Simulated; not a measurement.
# GeS (Cmcm): notebook

The runs below take GeS through band structure, with PBE, LDA.

All numbers are computed with an electronic-structure code; they aren't measurements. Logs are shortened: lines on timing, memory, paths and dates and some standing lists are left out, and cuts for length are marked.

### Step 1. Starting point

The structure is orthorhombic, space group Cmcm (No. 63). The conventional cell has a = 3.868 Å, b = 11.058 Å, c = 3.862 Å, α = 90.00°, β = 90.00°, γ = 90.00°. Around Ge (site symmetry m2m) lie 1 S at 2.35 Å. S (site symmetry m2m) is surrounded by 1 Ge at 2.35 Å.

Measurements of this composition are mostly on another form, of space group No. 62.

### Step 2. Band structure, PBE

Contents of input.yaml:

```yaml
crystal:
  lattice:
    - [1.9341189539, -5.5289978241, 0.0]
    - [1.9341189539, 5.5289978241, 0.0]
    - [0.0, 0.0, 3.86175071]
  atoms:
    - { symbol: Ge, position: [0.13830015, 0.86169985, 0.25] }
    - { symbol: Ge, position: [0.86169985, 0.13830015, 0.75] }
    - { symbol: S, position: [0.35090328, 0.64909672, 0.25] }
    - { symbol: S, position: [0.64909672, 0.35090328, 0.75] }
kpoints:
  mp_grid: { grid: [7, 7, 7] }
  band_path:
    path:
      - [0.0, 0.0, 0.0]
      - [0.2805923988, 0.2805923988, 0.0]
      - [0.0, 0.5, 0.0]
      - [0.0, 0.5, 0.5]
      - [0.2805923988, 0.2805923988, 0.5]
      - [0.0, 0.0, 0.5]
      - [0.0, 0.0, 0.0]
      - [-0.5, 0.5, 0.0]
    npoints: 6
scf:
  occupations: { method: fermi_dirac, width: 0.05 }
hamiltonian:
  xc: pbe
  pseudopotentials: { kind: all_electron, lapw: { basis_error: 0.002 } }
output:
  forces: true
  stress: true
  eigenvalues: true
```

Potentials or basis: all-electron LAPW, scalar-relativistic.

Started as:

```sh
dft run input.yaml --threads 2 --pin off --max-ram 6144MiB --backend cpu --events-out ev --progress --plain --runs-dir out
```

The program printed:

```text
Warning: RAYON_NUM_THREADS=2 ignored (pool sized by the plan → 2); use --threads N
LAPW: plane waves up to 8.079 Å⁻¹, error target 2.0e-3 eV per atom; small_component_spin mean_spin; S in spheres of 1.048 Å, 14 of its electrons in bands, Dirac shells []; Ge in spheres of 1.303 Å, 22 of its electrons in bands, Dirac shells [] (how accurate: hamiltonian.pseudopotentials.lapw.basis_error, Limitations)
Engine: dft, x86_64-unknown-linux-gnu
Pseudopotentials: kind: all_electron
Pseudopotential: Ge, LAPW, valence charge 22, lapw/all_electron/scalar/gaussian/Ge, Koelling and Harmon's equation, gaussian nucleus
Pseudopotential: S, LAPW, valence charge 14, lapw/all_electron/scalar/gaussian/S, Koelling and Harmon's equation, gaussian nucleus
Functional definition: PBE
  parameter kappa = 0.804
  parameter beta = 0.06672455060314922
  exchange = pbe_x(kappa = kappa, mu = beta*pi^2/3)
  correlation = pbe_c(beta = beta)
Crystal: 4 atoms, lattice volume = 82.593 Å³
Basis set: ecut = 248.65529578729007 eV, 707 PW (Γ), FFT grids on a1+a2, a2, a3, exchange–correlation at level 2
Bands: 44, of which v1, the nominal top of the filled ones, is band 36 counted from 1 (35 counted from 0)
Symmetry: 8 space group operations
Space group: Cmcm (ITA 63), of the structure as read, at distance tolerance 4.4e-5 Å
k-points: 64 of 343
Non-local potential: Ge, projectors of the file, none
Non-local potential: S, projectors of the file, none
Initial density: superposition of atomic densities (chi_scale 0.1, normalization cell, long waves kept (reshape's long-wave potential 0.02 eV rms))
Initial wavefunctions: plane waves of lowest kinetic energy (no species holds an atomic orbital)
Functional: x = pbe(κ = 0.804, μ = 0.2195149727645171), c = pbe(β = 0.06672455060314922)
iter 1 solved again at ethr=2.10e-3 eV; its pass at ethr=1.00e-1 eV (dr2=1.51e0 eV) is discarded
SCF iter   1: F=—  HF=-135959.277535 eV  |F-HF|=—  |Δ(HF+E_count)|=         —  Δρ=3.21e-2  dr2=1.51e0  ethr=2.10e-3  ⟨swp⟩=2.0  Hψ=18370  notcnv=0
preconditioner: auto → Resta (q_TF=auto, 2.667 Å⁻¹)  ε∞=2.7  [insulator: Δε(μ)=1.011 eV  Ē_g=19.537 eV  σ=0.050 eV  W_gap=1.00  n_scr=26 (ndim 8)  ℏωp=25.8 eV  f_vac=0.003  D(μ)=0.00/eV (n_scr^D=0)  ε∞_Penn≈2.7]
iter 2 solved again at ethr=1.67e-4 eV; its pass at ethr=2.10e-3 eV (dr2=1.20e-1 eV) is discarded
SCF iter   2: F=—  HF=-135958.845495 eV  |F-HF|=—  |Δ(HF+E_count)|=   4.32e-1  Δρ=1.18e-2  dr2=1.20e-1  ethr=1.67e-4  ⟨swp⟩=2.0  Hψ=14113  notcnv=0
SCF iter   3: F=—  HF=-135958.838581 eV  |F-HF|=—  |Δ(HF+E_count)|=         —  Δρ=5.85e-3  dr2=2.81e-2  ethr=1.67e-4  ⟨swp⟩=2.0  Hψ=7954  notcnv=0
the basis was enlarged: its passes take 224.4 KiB over the memory plan, 2 of 2 planned eigensolver slots
SCF iter   4: F=—  HF=-135958.845757 eV  |F-HF|=—  |Δ(HF+E_count)|=   7.18e-3  Δρ=1.30e-3  dr2=1.20e-3  ethr=3.91e-5  ⟨swp⟩=2.0  Hψ=8073  notcnv=0
SCF iter   5: F=—  HF=-135958.843619 eV  |F-HF|=—  |Δ(HF+E_count)|=   2.14e-3  Δρ=4.94e-4  dr2=2.04e-4  ethr=1.67e-6  ⟨swp⟩=2.2  Hψ=7635  notcnv=0
SCF iter   6: F=—  HF=-135958.843818 eV  |F-HF|=—  |Δ(HF+E_count)|=   1.99e-4  Δρ=1.60e-4  dr2=2.48e-5  ethr=2.84e-7  ⟨swp⟩=3.0  Hψ=8097  notcnv=0
SCF iter   7: F=—  HF=-135958.843847 eV  |F-HF|=—  |Δ(HF+E_count)|=   2.95e-5  Δρ=5.84e-5  dr2=3.26e-6  ethr=3.44e-8  ⟨swp⟩=3.0  Hψ=8180  notcnv=0
SCF iter   8: F=—  HF=-135958.843852 eV  |F-HF|=—  |Δ(HF+E_count)|=   4.65e-6  Δρ=1.10e-5  dr2=1.52e-7  ethr=4.53e-9  ⟨swp⟩=3.0  Hψ=8258  notcnv=0
SCF iter   9: F=-135958.843852 eV  HF=-135958.843852 eV  |F-HF|=6.43e-9  |Δ(HF+E_count)|=   1.34e-7  Δρ=3.05e-6  dr2=7.45e-9  ethr=2.11e-10  ⟨swp⟩=3.0  Hψ=8256  notcnv=0
SCF 1 converged in 9 iterations: F = -135958.843852 eV  dr2 = 7.45e-9
NSCF: frozen V_eff on 43 k-points
SCF converged after 9 iterations
Free energy (F): -135958.843852 eV
Harris-Foulkes:  -135958.843852 eV  (|F-HF|=6.43e-9)
Internal energy: -135958.843845 eV  (E = F + TS)
E sigma→0 (E₀):  -135958.843849 eV
Entropy (-TS):   -0.000007 eV (-0.002 meV/atom)
Fermi energy:    9.063155 eV
--- Per-component energies (eV) ---
  E_band       = -4584.204290
  E_kinetic    = 138450.783577
  E_xc         = -5734.178758
  E_electrostatic = -268675.448664  (all electrons and nuclei)
  E_smearing   = -0.000007  (= −TS)
  E_closure    = 0.000000  (closes the sum)
  E_atoms      = -135940.764717  (free atoms, spherical and without spin; not in F)
  Σ components = -135958.843852   (vs F -135958.843852, Δ=0.00e0)
  Basis errors (estimates in eV, not in F): energy 9.3e-4 per atom: plane waves 8.6e-4 (5.1e-4 summed), levels above the bands 5.8e-61, relativity 8.5e-8, radial functions 6.9e-5, core shells 1.0e-9; eigenvalues (radial functions only) 5.0e-6; not estimated: angular momenta, meshes, grids; target (lapw.basis_error) 2.0e-3; muffin-tin radii S 1.048 Å, Ge 1.303 Å
--- Forces (eV/Å), atoms counted from 1 ---
  atom   1  Ge     0.00000000     0.19947721     0.00000000
  atom   2  Ge    -0.00000000    -0.19947721     0.00000000
  atom   3  S     -0.00000000    -0.24584600     0.00000000
  atom   4  S      0.00000000     0.24584600     0.00000000
  max |Σ_I F_I| component: 2.78e-17 eV/Å
--- Stress (GPa, compression-positive) ---
        1.160577      -0.000000       0.000000
       -0.000000       2.379980       0.000000
        0.000000       0.000000       1.195055
  P = ⅓ Tr σ = 1.5785 GPa (15.785 kbar)
--- Band table (eV; the first three rows and the last of 64) ---
  k-point 0: bands = ["-196.7186", "-196.7186", "-154.8973", "-154.8973", "-141.4963", "-141.4963", "-141.4956", "-141.4956", "-141.4953", "-141.4953", "-102.0542", "-102.0542", "-102.0533", "-102.0533", "-101.9776", "-101.9776", "-15.8175", "-15.8140", "-15.8126", "-15.8086", "-15.7714", "-15.7644", "-15.7597", "-15.7578", "-15.7529", "-15.7479", "-5.8631", "-3.4689", "1.5648", "3.1487", "3.8520", "4.7906", "5.0218", "6.4608", "6.9206", "8.2299", "12.4368", "13.1717", "13.6231", "13.8908", "13.9284", "14.5899", "14.8083", "15.5979"]
  k-point 1: bands = ["-196.7186", "-196.7186", "-154.8973", "-154.8973", "-141.4963", "-141.4963", "-141.4957", "-141.4956", "-141.4953", "-141.4953", "-102.0542", "-102.0542", "-102.0533", "-102.0533", "-101.9776", "-101.9776", "-15.8163", "-15.8132", "-15.8132", "-15.8096", "-15.7702", "-15.7639", "-15.7592", "-15.7579", "-15.7531", "-15.7491", "-5.7166", "-3.4645", "1.1389", "3.1148", "3.4965", "5.1284", "5.1908", "6.5868", "7.2871", "8.0184", "12.2890", "12.5800", "12.7047", "13.6150", "13.8157", "14.2572", "14.4596", "16.2098"]
  k-point 2: bands = ["-196.7186", "-196.7186", "-154.8973", "-154.8973", "-141.4963", "-141.4963", "-141.4957", "-141.4957", "-141.4953", "-141.4953", "-102.0542", "-102.0542", "-102.0533", "-102.0533", "-101.9776", "-101.9776", "-15.8144", "-15.8136", "-15.8120", "-15.8115", "-15.7670", "-15.7624", "-15.7583", "-15.7579", "-15.7537", "-15.7522", "-5.2949", "-3.5688", "0.5194", "2.1358", "3.8464", "5.5974", "5.6742", "6.8718", "7.6071", "8.0095", "10.9209", "10.9825", "11.8826", "12.1829", "13.9571", "14.6306", "15.3547", "17.0686"]
  k-point 63: bands = ["-196.7186", "-196.7186", "-154.8973", "-154.8973", "-141.4963", "-141.4963", "-141.4957", "-141.4956", "-141.4953", "-141.4953", "-102.0542", "-102.0542", "-102.0533", "-102.0533", "-101.9776", "-101.9776", "-15.8149", "-15.8137", "-15.8113", "-15.8103", "-15.7663", "-15.7640", "-15.7571", "-15.7548", "-15.7545", "-15.7533", "-4.5362", "-3.9899", "-0.0787", "0.5596", "6.1984", "6.2169", "6.4661", "6.9181", "7.7229", "8.4558", "10.2252", "10.5981", "11.0340", "11.2851", "11.5715", "12.2268", "17.3087", "17.4193"]
```

bands.tsv:

```text
[... 56 lines left out ...]
4.620265	-205.781708	-205.781707	-163.960465	-163.960465	-150.559490	-150.559486	-150.558802	-150.558796	-150.558462	-150.558457	-111.117347	-111.117338	-111.116433	-111.116431	-111.040772	-111.040772	-24.880946	-24.876824	-24.876569	-24.870965	-24.835603	-24.825253	-24.820335	-24.819353	-24.818373	-24.813594	-14.704397	-12.963303	-8.111107	-5.471972	-4.295032	-4.017157	-3.065987	-2.581794	-2.173980	-0.887626	0.300029	3.435442	3.862246	4.366936	4.975761	5.978521	6.172334	6.704716
```

Wall time 65 s (2 threads of Intel Xeon at 2.50GHz (Skylake/Cascade Lake), shared host); peak memory 0.54 GiB.

What came out:

- Free energy: -135958.8439 eV
- Pressure: 1.6 GPa
- Largest force: 0.246 eV/Å
- Band gap on the k mesh: 0.79 eV, indirect (least direct gap 1.38 eV)
- Band gap along the path: 0.67 eV, indirect (least direct gap 1.19 eV)

Forces in eV/Å, atoms in the order of the input:
```
Ge   0.000  0.199  0.000
Ge   0.000 -0.199  0.000
S    0.000 -0.246  0.000
S    0.000  0.246  0.000
```

Levels at the corners of the path, in eV from the valence-band top:
| point | band 33 | band 34 | band 35 | band 36 | band 37 | band 38 | band 39 | band 40 |
| --- | --- | --- | --- | --- | --- | --- | --- | --- |
| Γ | -3.67 | -2.23 | -1.77 | -0.46 | 3.75 | 4.48 | 4.93 | 5.20 |
| X | -2.22 | -1.89 | -1.01 | -0.09 | 1.37 | 1.39 | 2.17 | 2.61 |
| S | -2.12 | -1.93 | -0.68 | -0.38 | 1.64 | 1.76 | 1.91 | 2.21 |
| R | -4.00 | -4.00 | -2.01 | -2.01 | 3.35 | 3.35 | 5.44 | 5.44 |
| A | -3.59 | -3.59 | -2.04 | -2.04 | 3.49 | 3.49 | 5.34 | 5.34 |
| Z | -1.99 | -1.99 | -0.44 | -0.44 | 1.47 | 1.47 | 1.72 | 1.72 |
| Γ | -3.67 | -2.23 | -1.77 | -0.46 | 3.75 | 4.48 | 4.93 | 5.20 |
| Y | -2.69 | -2.21 | -1.80 | -0.51 | 0.67 | 3.81 | 4.24 | 4.74 |

Caveat: the mesh misses the band edges, which the band path finds closer together.

### Step 3. Band structure, LDA

input.yaml, as its differences from that of step 2:

```diff
@@ -26,3 +26,3 @@
 hamiltonian:
-  xc: pbe
+  xc: lda
   pseudopotentials: { kind: all_electron, lapw: { basis_error: 0.002 } }
```

Potentials or basis: all-electron LAPW, scalar-relativistic.

Started as:

```sh
dft run input.yaml --threads 2 --pin off --max-ram 6144MiB --backend cpu --events-out ev --progress --plain --runs-dir out
```

The program printed:

```text
Warning: RAYON_NUM_THREADS=2 ignored (pool sized by the plan → 2); use --threads N
LAPW: plane waves up to 8.094 Å⁻¹, error target 2.0e-3 eV per atom; small_component_spin mean_spin; S in spheres of 1.049 Å, 14 of its electrons in bands, Dirac shells []; Ge in spheres of 1.302 Å, 22 of its electrons in bands, Dirac shells [] (how accurate: hamiltonian.pseudopotentials.lapw.basis_error, Limitations)
[... 4 set-up lines as earlier in the session ...]
[... 45 lines left out ...]
--- Forces (eV/Å), atoms counted from 1 ---
  atom   1  Ge     0.00000000     0.00712589     0.00000000
  atom   2  Ge    -0.00000000    -0.00712589     0.00000000
  atom   3  S     -0.00000000    -0.09027404     0.00000000
  atom   4  S      0.00000000     0.09027404     0.00000000
  max |Σ_I F_I| component: 0.00e0 eV/Å
--- Stress (GPa, compression-positive) ---
       -3.917545      -0.000000       0.000000
       -0.000000      -2.509336       0.000000
        0.000000       0.000000      -3.833080
  P = ⅓ Tr σ = -3.4200 GPa (-34.200 kbar)
--- Band table (eV; the first three rows and the last of 64) ---
  k-point 0: bands = ["-195.9707", "-195.9707", "-154.2247", "-154.2247", "-141.6721", "-141.6721", "-141.6716", "-141.6716", "-141.6714", "-141.6714", "-101.8955", "-101.8955", "-101.8947", "-101.8947", "-101.8241", "-101.8241", "-16.1432", "-16.1408", "-16.1396", "-16.1367", "-16.1049", "-16.0949", "-16.0915", "-16.0900", "-16.0831", "-16.0784", "-6.1007", "-3.6574", "1.1926", "2.8550", "3.5006", "4.5258", "4.7628", "6.2035", "6.6776", "7.9686", "12.0826", "12.8036", "13.2417", "13.5245", "13.5836", "14.2210", "14.4326", "15.2438"]
  k-point 1: bands = ["-195.9707", "-195.9707", "-154.2247", "-154.2247", "-141.6721", "-141.6721", "-141.6716", "-141.6716", "-141.6714", "-141.6714", "-101.8955", "-101.8955", "-101.8947", "-101.8947", "-101.8241", "-101.8241", "-16.1420", "-16.1413", "-16.1388", "-16.1378", "-16.1037", "-16.0945", "-16.0915", "-16.0895", "-16.0833", "-16.0796", "-5.9525", "-3.6506", "0.7739", "2.8131", "3.1675", "4.8521", "4.9330", "6.3327", "7.0257", "7.7478", "11.9343", "12.2079", "12.3644", "13.2718", "13.4588", "13.8921", "14.0782", "15.8402"]
  k-point 2: bands = ["-195.9707", "-195.9707", "-154.2247", "-154.2247", "-141.6721", "-141.6721", "-141.6716", "-141.6716", "-141.6714", "-141.6714", "-101.8955", "-101.8955", "-101.8947", "-101.8947", "-101.8241", "-101.8241", "-16.1426", "-16.1401", "-16.1392", "-16.1372", "-16.1004", "-16.0930", "-16.0919", "-16.0881", "-16.0839", "-16.0828", "-5.5250", "-3.7542", "0.1626", "1.8191", "3.5458", "5.3165", "5.4207", "6.6291", "7.3077", "7.7291", "10.5677", "10.6119", "11.5506", "11.8371", "13.6022", "14.2676", "14.9875", "16.7062"]
  k-point 63: bands = ["-195.9707", "-195.9707", "-154.2247", "-154.2247", "-141.6721", "-141.6721", "-141.6716", "-141.6716", "-141.6714", "-141.6714", "-101.8955", "-101.8955", "-101.8947", "-101.8947", "-101.8241", "-101.8241", "-16.1431", "-16.1419", "-16.1369", "-16.1359", "-16.0991", "-16.0965", "-16.0873", "-16.0862", "-16.0850", "-16.0847", "-4.7483", "-4.1858", "-0.4279", "0.2272", "5.9480", "5.9680", "6.2156", "6.6836", "7.4192", "8.1418", "9.8569", "10.2437", "10.6228", "10.9441", "11.2251", "11.8345", "16.9617", "17.0850"]
```

Run time: 57 s. Hardware: 2 threads of Intel Xeon at 2.50GHz (Skylake/Cascade Lake), shared host; peak memory 0.52 GiB.

Results:

| Item | Value |
| --- | --- |
| Free energy | -135735.7459 eV |
| Pressure | -3.4 GPa |
| Largest force | 0.090 eV/Å |
| Band gap on the k mesh | 0.72 eV, indirect (least direct gap 1.29 eV) |
| Band gap along the path | 0.57 eV, indirect (least direct gap 1.08 eV) |

Forces on the atoms (eV/Å):
```
Ge   0.000  0.007  0.000
Ge   0.000 -0.007  0.000
S    0.000 -0.090  0.000
S    0.000  0.090  0.000
```

Stress tensor (GPa, compression positive):
```
-3.92  0.00  0.00
 0.00 -2.51  0.00
 0.00  0.00 -3.83
```

Levels at the corners of the path, in eV from the valence-band top:
| point | band 33 | band 34 | band 35 | band 36 | band 37 | band 38 | band 39 | band 40 |
| --- | --- | --- | --- | --- | --- | --- | --- | --- |
| Γ | -3.65 | -2.21 | -1.73 | -0.44 | 3.67 | 4.39 | 4.83 | 5.11 |
| X | -2.19 | -1.84 | -1.04 | -0.14 | 1.28 | 1.31 | 2.04 | 2.54 |
| S | -2.08 | -1.89 | -0.71 | -0.43 | 1.57 | 1.69 | 1.83 | 2.14 |
| R | -4.00 | -4.00 | -1.99 | -1.99 | 3.25 | 3.25 | 5.36 | 5.36 |
| A | -3.59 | -3.59 | -2.03 | -2.03 | 3.40 | 3.40 | 5.26 | 5.26 |
| Z | -1.95 | -1.95 | -0.47 | -0.47 | 1.40 | 1.40 | 1.65 | 1.65 |
| Γ | -3.65 | -2.21 | -1.73 | -0.44 | 3.67 | 4.39 | 4.83 | 5.11 |
| Y | -2.71 | -2.19 | -1.76 | -0.51 | 0.57 | 3.73 | 4.15 | 4.64 |

Caveat: the mesh misses the band edges, which the band path finds closer together.
